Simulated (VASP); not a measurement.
Runs of VASP 6.6.1 on YHSe. Symmetry: P-6m2, No. 187, hexagonal system. Conventional cell: a = 3.841 Å, b = 3.841 Å, c = 3.916 Å, α = 90.00°, β = 90.00°, γ = 120.00°. Y (site symmetry -6m2) has 3 H at 2.22 Å as nearest neighbours. Se (site symmetry -6m2) is surrounded by 6 Y at 2.96 Å and 6 H at 2.96 Å. H (site symmetry -6m2) has 3 Y at 2.22 Å as nearest neighbours. The cell comes from a database or a generator and needn't be the stable form of this composition.

| task | level | potentials or basis | spin | U | cell | k mesh | cutoff (eV) | smearing | other keys | gap on the mesh (eV) | pressure (GPa) |
| --- | --- | --- | --- | --- | --- | --- | --- | --- | --- | --- | --- |
| single point | r2SCAN+rVV10+U | VASP PAW PBE potentials, release 64 (Y_sv, Se, H_s) | off | Y d U = 8 eV | as given | 8 × 8 × 7 | 400 | tetrahedron | - | 2.69 | (a) |
| core levels | LAK | VASP PAW PBE potentials, release 64 (Y_sv, Se, H) | SOC, no magnetisation | - | as given | 6 × 6 × 5 | 520 | gaussian 0.01 eV | ADDGRID = yes; EDIFF = 1e-08; NBANDS = 22 | - | 3.3 |
| single point | PBE | VASP PAW PBE potentials, release 64 (Y_sv, Se, H) | off | - | as given | 8 × 8 × 7 | 500 | gaussian 0.02 eV | - | 1.59 | 0.1 |
| dielectric tensor | PBE+D3 | VASP PAW PBE potentials, release 64 (Y_sv, Se, H) | off | - | as given | 8 × 8 × 7 | 520 | fermi-dirac 0.1 eV | - | 1.59 | - |

Q: Estimate the missing entries.

A: (a) 12.8.

Caveats: an odd mesh through Γ misses points on the zone boundary, where band edges often lie (some runs); the PAW data sets were made with another functional, which shifts forces and pressure a little (some runs).

A k mesh can miss the band edges, and rows without SOC leave out spin-orbit coupling on Se, Y.

Cost: 4 timed runs behind this (inputs of 3 atoms) took 18 s to 10 min of wall time each, on one MPI rank of Intel Xeon Platinum 8559C (Emerald Rapids). Of these: PBE single point, 18 s. Launch command of the longest: `mpirun -np 1 vasp_ncl > vasp.out`. The hosts were shared with other jobs, which can slow a run.
